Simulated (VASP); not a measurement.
Here is a VASP 6.6.1 calculation.

INCAR

```
PREC = Accurate ; ENCUT = 600
EDIFF = 1E-6 ; ISMEAR = -1
SIGMA = 0.05 ; LREAL = F
LASPH = T ; NELM = 80
ALGO = Normal ; ISIF = 3
LWAVE = F ; LCHARG = F
GGA = CA ; IBRION = 2
NSW = 60 ; EDIFFG = -0.005
```

File KPOINTS:

```
Automatic mesh
0
Gamma
  6 6 6
```

The input POSCAR:

```
LaSb
1.0
    0.0000000000      3.2450000000      3.2450000000
    3.2450000000      0.0000000000      3.2450000000
    3.2450000000      3.2450000000      0.0000000000
La Sb
1 1
Direct
    0.0000000000      0.0000000000      0.0000000000
    0.5000000000      0.5000000000      0.5000000000
```

Potentials or basis: VASP PAW LDA potentials, release 64 (La, Sb).

Run with:

```console
$ cat potpaw_LDA.64/La/POTCAR potpaw_LDA.64/Sb/POTCAR > POTCAR
$ mpirun -np 1 vasp_std > vasp.out
```

Q: Estimate the space group after relaxing (to 0.05 Å).

A: Fm-3m (No. 225).

Q: Predict the band gap on the k mesh.

A: None (metal or under the smearing width).

Q: What does it give for the relaxed volume?

A: 32.85 Å³/atom.

Q: What does it give for the relaxed cell?

A: a = 4.529 Å, b = 4.529 Å, c = 4.529 Å, α = 60.00°, β = 60.00°, γ = 60.00°.

Final structure:
```
CELL_PARAMETERS angstrom
0.00000 3.20255 3.20255
3.20255 0.00000 3.20255
3.20255 3.20255 0.00000
ATOMIC_POSITIONS crystal
La 0.00000 0.00000 0.00000
Sb 0.50000 0.50000 0.50000
```

The run has no spin-orbit coupling, so splittings on La, Sb are missing. LDA usually gives volumes a few per cent too small.

Run time: the LDA cell relaxation behind this (2 atoms in its input) took 43 s on one MPI rank of Intel Xeon Platinum 8488C (Sapphire Rapids). The host was shared, so the time is rough.
